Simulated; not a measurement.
# ZnO (P6_3/mmc): a series of runs

The runs below take ZnO through single point, relaxation of cell and atoms, with RPBE, LDA.

All numbers are computed with an electronic-structure code; they aren't measurements. Logs are shortened: lines on timing, memory, paths and dates and some standing lists are left out, and cuts for length are marked.

## 1. The crystal as given

It takes space group P6_3/mmc (No. 194, hexagonal). The conventional cell has a = 3.288 Å, b = 3.288 Å, c = 7.130 Å, α = 90.00°, β = 90.00°, γ = 120.00°. Zn (site symmetry -6m2) is surrounded by 3 O at 1.90 Å. O (site symmetry -6m2) has 3 Zn at 1.90 Å as nearest neighbours.

Measurements of this composition are mostly on another form, of space group No. 186.

## 2. Single point, RPBE

Contents of input.yaml:

```yaml
crystal:
  lattice:
    - [3.2879671587, 0.0, 0.0]
    - [-1.6439835793, 2.8474630862, 0.0]
    - [0.0, 0.0, 7.13044135]
  atoms:
    - { symbol: Zn, position: [0.0, 0.0, 0.25] }
    - { symbol: Zn, position: [0.0, 0.0, 0.75] }
    - { symbol: O, position: [0.6666666667, 0.3333333333, 0.75] }
    - { symbol: O, position: [0.3333333333, 0.6666666667, 0.25] }
hamiltonian:
  xc: rpbe
  pseudopotentials: { kind: paw }
kpoints:
  mp_grid: { grid: [9, 9, 4] }
scf:
  occupations: { method: gaussian, width: 0.02 }
output:
  forces: true
  stress: true
  eigenvalues: true
```

Potentials or basis: built-in PAW.

Started as:

```
$ dft run input.yaml --threads 2 --pin off --max-ram 5632MiB --backend cpu --events-out ev --progress --plain --runs-dir out
```

Output:

```text
Warning: RAYON_NUM_THREADS=2 ignored (pool sized by the plan → 2); use --threads N
Engine: dft, x86_64-unknown-linux-gnu
Pseudopotentials: kind: paw
Pseudopotential: Zn, paw, valence charge 12, recommended cutoff 420 eV (normal), Zn.paw
Pseudopotential: O, paw, valence charge 6, recommended cutoff 420 eV (normal), O.paw
Functional definition: RPBE
  parameter kappa = 0.804
  parameter beta = 0.06672455060314922
  exchange = rpbe_x(kappa = kappa, mu = beta*pi^2/3)
  correlation = pbe_c(beta = beta)
Crystal: 4 atoms, lattice volume = 66.758 Å³
Basis set: ecut = 420 eV, 1319 PW (Γ), exchange–correlation on 48×48×96 points (8 copies of the dense FFT grid, shifted against one another)
Bands: 22, of which v1, the nominal top of the filled ones, is band 18 counted from 1 (17 counted from 0)
Symmetry: 24 space group operations
Space group: P63/mmc (ITA 194), of the structure as read, at distance tolerance 4.1e-5 Å
k-points: 36 of 324
Non-local potential: Zn, projectors of the file, l = 0: 2, l = 1: 2, l = 2: 3, l = 3: 1
Non-local potential: O, projectors of the file, l = 0: 2, l = 1: 2, l = 2: 1
PAW form: soft (Blöchl's): semilocal exchange-correlation on the pseudo side does not see the compensation charge
PAW frozen core: Zn, regenerated for the run's functional, and the local potential with it (the file was generated under x = pbe(κ = 0.804, μ = 0.2195149727645171), c = pbe(β = 0.06672455060314922))
PAW frozen core: O, regenerated for the run's functional, and the local potential with it (the file was generated under x = pbe(κ = 0.804, μ = 0.2195149727645171), c = pbe(β = 0.06672455060314922))
PAW one-centre angular grid: Zn, 590 points (default); XC on 64 Gauss nodes
PAW one-centre angular grid: O, 110 points (default); XC on 64 Gauss nodes
Initial density: superposition of atomic densities (neutral atoms: chi_scale 0, normalization atom), corrected by the library's trained network
Initial wavefunctions: pseudopotential atomic-orbital guess
Functional: x = rpbe, c = pbe(β = 0.06672455060314922)
SCF iter   1: F=—  HF=-7787.327599 eV  |F-HF|=—  |Δ(HF+E_count)|=         —  Δρ=8.20e-3  dr2=2.56e-2  ethr=1.77e-3  ⟨swp⟩=6.0  Hψ=3513  notcnv=0
preconditioner: auto → Resta (q_TF=auto, 2.461 Å⁻¹)  ε∞=6.3  [insulator: Δε(μ)=1.016 eV  Ē_g=11.836 eV  σ=0.020 eV  W_gap=1.00  n_scr=22 (ndim 8)  ℏωp=27.3 eV  f_vac=0.204  D(μ)=0.00/eV (n_scr^D=0)  ε∞_Penn≈6.3]
SCF iter   2: F=—  HF=-7787.323211 eV  |F-HF|=—  |Δ(HF+E_count)|=   4.39e-3  Δρ=2.02e-3  dr2=1.31e-3  ethr=7.11e-5  ⟨swp⟩=2.0  Hψ=1801  notcnv=0
SCF iter   3: F=—  HF=-7787.322632 eV  |F-HF|=—  |Δ(HF+E_count)|=   5.79e-4  Δρ=1.68e-3  dr2=1.24e-3  ethr=3.63e-6  ⟨swp⟩=2.0  Hψ=1508  notcnv=0
SCF iter   4: F=—  HF=-7787.322760 eV  |F-HF|=—  |Δ(HF+E_count)|=   1.28e-4  Δρ=8.49e-4  dr2=6.05e-4  ethr=3.44e-6  ⟨swp⟩=2.8  Hψ=1510  notcnv=0
SCF iter   5: F=—  HF=-7787.322738 eV  |F-HF|=—  |Δ(HF+E_count)|=   2.22e-5  Δρ=2.42e-4  dr2=6.76e-5  ethr=1.68e-6  ⟨swp⟩=2.4  Hψ=1162  notcnv=0
SCF iter   6: F=—  HF=-7787.322874 eV  |F-HF|=—  |Δ(HF+E_count)|=   1.36e-4  Δρ=5.52e-5  dr2=3.01e-6  ethr=1.88e-7  ⟨swp⟩=2.0  Hψ=1437  notcnv=0
SCF iter   7: F=—  HF=-7787.322882 eV  |F-HF|=—  |Δ(HF+E_count)|=   7.86e-6  Δρ=1.75e-5  dr2=2.90e-7  ethr=8.35e-9  ⟨swp⟩=2.0  Hψ=1416  notcnv=0
SCF iter   8: F=-7787.322883 eV  HF=-7787.322883 eV  |F-HF|=4.96e-8  |Δ(HF+E_count)|=   1.03e-6  Δρ=4.43e-6  dr2=2.11e-8  ethr=2.78e-10  ⟨swp⟩=5.9  Hψ=3566  notcnv=0
SCF 1 converged in 8 iterations: F = -7787.322883 eV  dr2 = 2.11e-8
SCF converged after 8 iterations
Free energy (F): -7787.322883 eV
Harris-Foulkes:  -7787.322883 eV  (|F-HF|=4.96e-8)
Internal energy: -7787.322883 eV  (E = F + TS)
E sigma→0 (E₀):  -7787.322883 eV
Fermi energy:    4.235995 eV
--- Per-component energies (eV) ---
  E_band       = -60.319619
  E_kinetic    = 608.971592
  E_local      = -4925.628161  (includes V_loc(G=0)·N_el)
  E_nonlocal   = 1330.134398
  E_hartree    = 2042.738694
  E_xc         = -420.481203
  E_vxc        = -287.434344  (∫ρ·V_xc dr)
  E_paw        = -3990.379402  (= ΣΔE_a)
  E_vpaw       = -871.842106  (= ΣTr[D̂ρ^β])
  E_aug_tail   = 0.004174  (compensation charges beyond the density's cutoff)
  E_ewald      = -2432.493183
  E_core_change = -0.189792  (= ΣΔE_core)
  E_smearing   = -0.000000  (= −TS)
  E_closure    = -0.000000  (closes the sum)
  Σ components = -7787.322883   (vs F -7787.322883, Δ=0.00e0)
--- Forces (eV/Å), atoms counted from 1 ---
  atom   1  Zn     0.00000000    -0.00000000     0.00000000
  atom   2  Zn     0.00000000     0.00000000    -0.00000000
  atom   3  O     -0.00000000    -0.00000000    -0.00000000
  atom   4  O     -0.00000000     0.00000000     0.00000000
  max |Σ_I F_I| component: 9.25e-18 eV/Å
--- Stress (GPa, compression-positive) ---
        2.769632       0.000000       0.000000
       -0.000000       2.769632       0.000000
        0.000000       0.000000       1.628849
  P = ⅓ Tr σ = 2.3894 GPa (23.894 kbar)
--- Band table (eV; the first three rows and the last of 36) ---
  k-point 0: bands = ["-13.7915", "-13.7149", "-2.3536", "-2.3536", "-2.3396", "-2.3396", "-1.2318", "-1.0395", "-1.0395", "-1.0034", "-1.0034", "-0.9311", "0.6349", "2.0027", "3.7528", "3.7528", "3.7602", "3.7602", "4.7114", "7.2046", "9.0699", "14.8162"]
  k-point 1: bands = ["-13.7805", "-13.7262", "-2.3516", "-2.3516", "-2.3417", "-2.3417", "-1.1977", "-1.0343", "-1.0343", "-1.0088", "-1.0088", "-0.9898", "0.8093", "1.7469", "3.7539", "3.7539", "3.7593", "3.7593", "5.0443", "6.6648", "9.7750", "12.8885"]
  k-point 2: bands = ["-13.7535", "-13.7535", "-2.3467", "-2.3467", "-2.3467", "-2.3467", "-1.1051", "-1.1051", "-1.0215", "-1.0215", "-1.0215", "-1.0215", "1.2435", "1.2435", "3.7567", "3.7567", "3.7567", "3.7567", "5.7953", "5.7953", "11.1636", "11.1636"]
  k-point 35: bands = ["-13.2268", "-13.2268", "-1.9243", "-1.9243", "-1.5061", "-1.5061", "-1.1523", "-1.1523", "-1.1414", "-1.1414", "-0.3699", "-0.3699", "0.0859", "0.0859", "0.1093", "0.1093", "3.0361", "3.0361", "9.6897", "9.6897", "13.1488", "13.1488"]
```

Wall time 0.99 s (2 threads of Intel Xeon 6975P-C (Granite Rapids), shared host); peak memory 0.41 GiB.

What came out:

```yaml
Free_energy: -7787.3229 eV
Pressure: 2.4 GPa
Band_gap_on_the_k_mesh: 0.95 eV, direct
```

Levels at points of the mesh, in eV from the valence-band top:
| k point | band 16 | band 17 | band 18 | band 19 | band 20 | band 21 |
| --- | --- | --- | --- | --- | --- | --- |
| (0.00, 0.00, 0.00) | -0.01 | 0.00 | 0.00 | 0.95 | 3.44 | 5.31 |
| (0.00, 0.00, -0.50) | 0.00 | 0.00 | 0.00 | 2.04 | 2.04 | 7.40 |

Caveat: odd divisions of the mesh miss points on the zone boundary, where band edges often lie, so the gap on the mesh can be too wide; the pressure holds a Pulay correction of +0.4 GPa for the finite cutoff; the PAW data sets come from PBE, with cores solved anew for the run's functional, which leaves a small shift of forces and pressure.

## 3. Single point, LDA

input.yaml, as its differences from that of step 2:

```diff
@@ -11,3 +11,3 @@
 hamiltonian:
-  xc: rpbe
+  xc: lda
   pseudopotentials: { kind: paw }
@@ -16,3 +16,3 @@
 scf:
-  occupations: { method: gaussian, width: 0.02 }
+  occupations: { method: gaussian, width: 0.05 }
 output:
```

Potentials or basis: built-in PAW.

Started as:

```
$ dft run input.yaml --threads 2 --pin off --max-ram 5632MiB --backend cpu --events-out ev --progress --plain --runs-dir out
```

Output:

```text
Warning: RAYON_NUM_THREADS=2 ignored (pool sized by the plan → 2); use --threads N
Engine: dft, x86_64-unknown-linux-gnu
Pseudopotentials: kind: paw
Pseudopotential: Zn, paw, valence charge 12, recommended cutoff 420 eV (normal), Zn.paw
Pseudopotential: O, paw, valence charge 6, recommended cutoff 420 eV (normal), O.paw
Functional definition: SPW92
  exchange = slater_x
  correlation = pw_c
Crystal: 4 atoms, lattice volume = 66.758 Å³
Basis set: ecut = 420 eV, 1319 PW (Γ)
Bands: 22, of which v1, the nominal top of the filled ones, is band 18 counted from 1 (17 counted from 0)
Symmetry: 24 space group operations
Space group: P63/mmc (ITA 194), of the structure as read, at distance tolerance 4.1e-5 Å
k-points: 36 of 324
Non-local potential: Zn, projectors of the file, l = 0: 2, l = 1: 2, l = 2: 3, l = 3: 1
Non-local potential: O, projectors of the file, l = 0: 2, l = 1: 2, l = 2: 1
PAW form: soft (Blöchl's): semilocal exchange-correlation on the pseudo side does not see the compensation charge
PAW frozen core: Zn, regenerated for the run's functional, and the local potential with it (the file was generated under x = pbe(κ = 0.804, μ = 0.2195149727645171), c = pbe(β = 0.06672455060314922))
PAW frozen core: O, regenerated for the run's functional, and the local potential with it (the file was generated under x = pbe(κ = 0.804, μ = 0.2195149727645171), c = pbe(β = 0.06672455060314922))
PAW one-centre angular grid: Zn, 590 points (default); XC on 64 Gauss nodes
PAW one-centre angular grid: O, 110 points (default); XC on 64 Gauss nodes
Initial density: superposition of atomic densities (neutral atoms: chi_scale 0, normalization atom), corrected by the library's trained network
Initial wavefunctions: pseudopotential atomic-orbital guess
Functional: x = slater, c = lda
SCF iter   1: F=—  HF=-7602.571411 eV  |F-HF|=—  |Δ(HF+E_count)|=         —  Δρ=1.69e-2  dr2=1.91e-1  ethr=1.77e-3  ⟨swp⟩=5.9  Hψ=3461  notcnv=0
preconditioner: auto → Resta (q_TF=auto, 2.461 Å⁻¹)  ε∞=6.7  [insulator: Δε(μ)=0.555 eV  Ē_g=11.428 eV  σ=0.050 eV  W_gap=1.00  n_scr=22 (ndim 8)  ℏωp=27.3 eV  f_vac=0.204  D(μ)=0.00/eV (n_scr^D=0)  ε∞_Penn≈6.7]
SCF iter   2: F=—  HF=-7602.528758 eV  |F-HF|=—  |Δ(HF+E_count)|=   4.27e-2  Δρ=5.03e-3  dr2=5.98e-3  ethr=5.30e-4  ⟨swp⟩=2.4  Hψ=1574  notcnv=0
SCF iter   3: F=—  HF=-7602.527183 eV  |F-HF|=—  |Δ(HF+E_count)|=   1.57e-3  Δρ=1.84e-3  dr2=1.63e-3  ethr=1.66e-5  ⟨swp⟩=2.1  Hψ=1463  notcnv=0
SCF iter   4: F=—  HF=-7602.526845 eV  |F-HF|=—  |Δ(HF+E_count)|=   3.39e-4  Δρ=9.29e-4  dr2=3.95e-4  ethr=4.52e-6  ⟨swp⟩=2.2  Hψ=1344  notcnv=0
SCF iter   5: F=—  HF=-7602.526636 eV  |F-HF|=—  |Δ(HF+E_count)|=   2.09e-4  Δρ=1.93e-4  dr2=4.03e-5  ethr=1.10e-6  ⟨swp⟩=2.0  Hψ=1340  notcnv=0
SCF iter   6: F=—  HF=-7602.526641 eV  |F-HF|=—  |Δ(HF+E_count)|=   5.47e-6  Δρ=3.88e-5  dr2=1.16e-6  ethr=1.12e-7  ⟨swp⟩=2.3  Hψ=1398  notcnv=0
SCF iter   7: F=—  HF=-7602.526641 eV  |F-HF|=—  |Δ(HF+E_count)|=   1.43e-7  Δρ=1.41e-5  dr2=1.33e-7  ethr=3.21e-9  ⟨swp⟩=2.0  Hψ=1297  notcnv=0
SCF iter   8: F=-7602.526641 eV  HF=-7602.526641 eV  |F-HF|=1.49e-9  |Δ(HF+E_count)|=   1.12e-8  Δρ=2.58e-6  dr2=4.28e-9  ethr=2.78e-10  ⟨swp⟩=4.0  Hψ=2550  notcnv=0
SCF 1 converged in 8 iterations: F = -7602.526641 eV  dr2 = 4.28e-9
SCF converged after 8 iterations
Free energy (F): -7602.526641 eV
Harris-Foulkes:  -7602.526641 eV  (|F-HF|=1.49e-9)
Internal energy: -7602.526641 eV  (E = F + TS)
E sigma→0 (E₀):  -7602.526641 eV
Fermi energy:    3.436004 eV
--- Per-component energies (eV) ---
  E_band       = -84.687032
  E_kinetic    = 605.102286
  E_local      = -4927.040655  (includes V_loc(G=0)·N_el)
  E_nonlocal   = 1340.501105
  E_hartree    = 2030.857706
  E_xc         = -411.305355
  E_vxc        = -287.466514  (∫ρ·V_xc dr)
  E_paw        = -3811.460977  (= ΣΔE_a)
  E_vpaw       = -877.505406  (= ΣTr[D̂ρ^β])
  E_aug_tail   = 0.004306  (compensation charges beyond the density's cutoff)
  E_ewald      = -2432.493183
  E_core_change = 3.308126  (= ΣΔE_core)
  E_smearing   = -0.000000  (= −TS)
  E_closure    = -0.000000  (closes the sum)
  Σ components = -7602.526641   (vs F -7602.526641, Δ=0.00e0)
--- Forces (eV/Å), atoms counted from 1 ---
  atom   1  Zn     0.00000000    -0.00000000     0.00000000
  atom   2  Zn    -0.00000000     0.00000000    -0.00000000
  atom   3  O     -0.00000000    -0.00000000    -0.00000000
  atom   4  O      0.00000000     0.00000000     0.00000000
  max |Σ_I F_I| component: 4.16e-17 eV/Å
--- Stress (GPa, compression-positive) ---
      -11.399165       0.000000       0.000000
        0.000000     -11.399165       0.000000
        0.000000       0.000000      -1.751924
  P = ⅓ Tr σ = -8.1834 GPa (-81.834 kbar)
--- Band table (eV; the first three rows and the last of 36) ---
  k-point 0: bands = ["-14.0901", "-14.0036", "-3.1121", "-3.1121", "-3.0976", "-3.0976", "-1.9582", "-1.7656", "-1.7656", "-1.7279", "-1.7279", "-1.6375", "-0.1187", "1.3637", "3.0517", "3.0517", "3.0599", "3.0599", "3.8058", "6.3430", "8.1271", "13.8695"]
  k-point 1: bands = ["-14.0776", "-14.0164", "-3.1100", "-3.1100", "-3.0997", "-3.0997", "-1.9227", "-1.7601", "-1.7601", "-1.7335", "-1.7335", "-1.7018", "0.0685", "1.0776", "3.0529", "3.0529", "3.0589", "3.0589", "4.1606", "5.8025", "8.8256", "11.8988"]
  k-point 2: bands = ["-14.0472", "-14.0472", "-3.1049", "-3.1049", "-3.1049", "-3.1049", "-1.8252", "-1.8252", "-1.7468", "-1.7468", "-1.7468", "-1.7468", "0.5326", "0.5326", "3.0559", "3.0559", "3.0559", "3.0559", "4.9308", "4.9308", "10.1936", "10.1936"]
  k-point 35: bands = ["-13.4759", "-13.4759", "-2.6746", "-2.6746", "-2.2279", "-2.2279", "-1.9171", "-1.9171", "-1.8720", "-1.8720", "-1.1149", "-1.1149", "-0.6554", "-0.6554", "-0.6456", "-0.6456", "2.4032", "2.4032", "8.7572", "8.7572", "12.0660", "12.0660"]
```

Run time: 0.82 s. Hardware: 2 threads of Intel Xeon 6975P-C (Granite Rapids), shared host; peak memory 0.4 GiB.

Results:

| Property | Result |
| --- | --- |
| Free energy | -7602.5266 eV |
| Pressure | -8.2 GPa |
| Band gap on the k mesh | 0.75 eV, direct |

Caveat: odd divisions of the mesh miss points on the zone boundary, where band edges often lie, so the gap on the mesh can be too wide; the pressure holds a Pulay correction of +0.6 GPa for the finite cutoff; the PAW data sets come from PBE, with cores solved anew for the run's functional, which leaves a small shift of forces and pressure. A k mesh can miss the band edges.

## 4. Relaxation of cell and atoms, LDA

input.yaml, as its differences from that of step 3:

```diff
@@ -21 +21,5 @@
   eigenvalues: true
+relax:
+  f_tol: 0.01
+  max_steps: 40
+  cell: { stress_tol: 0.05 }
```

Started as:

```
$ dft run input.yaml --threads 2 --pin off --max-ram 5632MiB --backend cpu --events-out ev --progress --plain --runs-dir out
```

Wall time 9.7 s (2 threads of Intel Xeon 6975P-C (Granite Rapids), shared host); peak memory 0.41 GiB.

Results (log left out):

| Property | Result |
| --- | --- |
| Free energy | -7602.7679 eV |
| Relaxed volume | 12.99 Å³/atom |
| Relaxed cell | a = 3.203 Å, b = 3.203 Å, c = 5.849 Å, α = 90.00°, β = 90.00°, γ = 120.00° |
| Space group after relaxing (to 0.05 Å) | P6_3/mmc (No. 194) |
| Energy gained by relaxing | 60.3 meV/atom |
| Ionic steps | 12 |
| Pressure after relaxing | 0.0 GPa |
| Band gap on the k mesh | 0.70 eV, direct |

The path:
```csv
step,energy change (eV),largest force (eV/Å),volume (Å³)
1,0.0000,0.0000,66.76
2,-0.1458,0.0000,62.05
3,-0.2207,0.0000,57.28
4,-0.2481,0.0000,54.22
5,-0.2595,0.0000,52.38
6,-0.2570,0.0000,53.20
7,-0.2386,0.0000,53.20
8,-0.2459,0.0000,52.05
9,-0.2454,0.0000,52.17
10,-0.2412,0.0000,52.17
11,-0.2423,0.0000,51.96
12,-0.2412,0.0000,51.96
```

Final structure:
```xyz
4
Lattice="3.2028 0.0000 0.0000 -1.6014 2.7737 0.0000 0.0000 0.0000 5.8494" Properties=species:S:1:pos:R:3 pbc="T T T"
Zn    0.0000    0.0000    1.4624
Zn    0.0000    0.0000    4.3871
O     1.6014    0.9246    4.3871
O     0.0000    1.8491    1.4624
```

Levels at points of the mesh, in eV from the valence-band top:
```csv
k point,band 16,band 17,band 18,band 19,band 20,band 21
"(0.00, 0.00, 0.00)",-0.04,0.00,0.00,0.70,4.62,5.75
"(0.00, 0.00, -0.50)",-0.02,-0.02,-0.02,2.43,2.43,9.02
```

Caveat: the volume moved by over 15 %; odd divisions of the mesh miss points on the zone boundary, where band edges often lie, so the gap on the mesh can be too wide; the plane-wave basis is chosen anew once the cell has moved, so the energies of steps on either side of that aren't comparable; the pressure holds a Pulay correction of +0.7 GPa for the finite cutoff; the PAW data sets come from PBE, with cores solved anew for the run's functional, which leaves a small shift of forces and pressure. As with any semilocal functional, this LDA gap is likely too small.

## 5. Overview

| task | level | cell | smearing | gap on the mesh (eV) | pressure (GPa) |
| --- | --- | --- | --- | --- | --- |
| single point | RPBE | as given | gaussian 0.02 eV | 0.95 | 2.4 |
| single point | LDA | as given | gaussian 0.05 eV | 0.75 | -8.2 |
| relaxation of cell and atoms | LDA | relaxed | gaussian 0.05 eV | 0.70 | 0.0 |

Alike in all rows: potentials or basis built-in PAW; no spin polarisation; k mesh 9 × 9 × 4; cutoff (eV) 420.

Caveats: odd divisions of the mesh miss points on the zone boundary, where band edges often lie, so the gap on the mesh can be too wide; the PAW data sets come from PBE, with cores solved anew for the run's functional, which leaves a small shift of forces and pressure; the volume moved by over 15 % (some runs); the plane-wave basis is chosen anew once the cell has moved, so the energies of steps on either side of that aren't comparable (some runs).

Total energies depend on the potentials used, so only differences within one code and one set of settings carry meaning.
